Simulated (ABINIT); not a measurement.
The system is HfTe2.

```
Hf Te
1.0
     3.99240    0.00000    0.00000
    -1.99620    3.45752    0.00000
     0.00000    0.00000    7.03236
Hf Te
1 2
Direct
  0.00000 0.00000 0.00000
  0.66667 0.33333 0.75270
  0.33333 0.66667 0.24730
```

The cell is a database's computed one.

Program: ABINIT 10.8.3 (patched build). Alike in all runs: no spin polarisation; cell as given; smearing fermi-dirac 0.05 eV.

Problem. Order these runs on this cell by their pressure, lowest first.
A. level LDA-PZ; potentials or basis JTH PAW LDA v2.0; k mesh 8 × 8 × 4; cutoff (eV) 463; fine-grid cutoff 925.187 eV
B. level PBEsol; potentials or basis JTH PAW PBE v2.0; k mesh 8 × 8 × 4; cutoff (eV) 517; fine-grid cutoff 1034.03 eV
C. level r2SCAN; potentials or basis JTH PAW PBE v2.0; k mesh 6 × 6 × 3; cutoff (eV) 626; fine-grid cutoff 1224.51 eV
D. level BLYP; potentials or basis JTH PAW PBE v2.0; k mesh 8 × 8 × 4; cutoff (eV) 517; fine-grid cutoff 1034.03 eV

Solution. A (-3.8 GPa), B (-2.0 GPa), C (0.6 GPa), D (3.9 GPa).

Caveats: the PAW data sets were made with another functional, which shifts forces and pressure a little (some runs); this functional lacks dispersion, which binds the layers, so the pressure and a relaxed spacing across them are unreliable (some runs).

Runs at the PBE level aren't shown here.

Wall-clock times with 3 atoms in the input: LDA-PZ band structure, 2 min; PBEsol band structure, 2.1 min; r2SCAN single point, 2.1 min; BLYP band structure, 2.2 min. They ran on one thread of Arm Neoverse V1. Launch command: `abinit run.abi > log 2>&1`. The times give a sense of scale, and aren't a controlled comparison. The hosts were shared with other jobs.
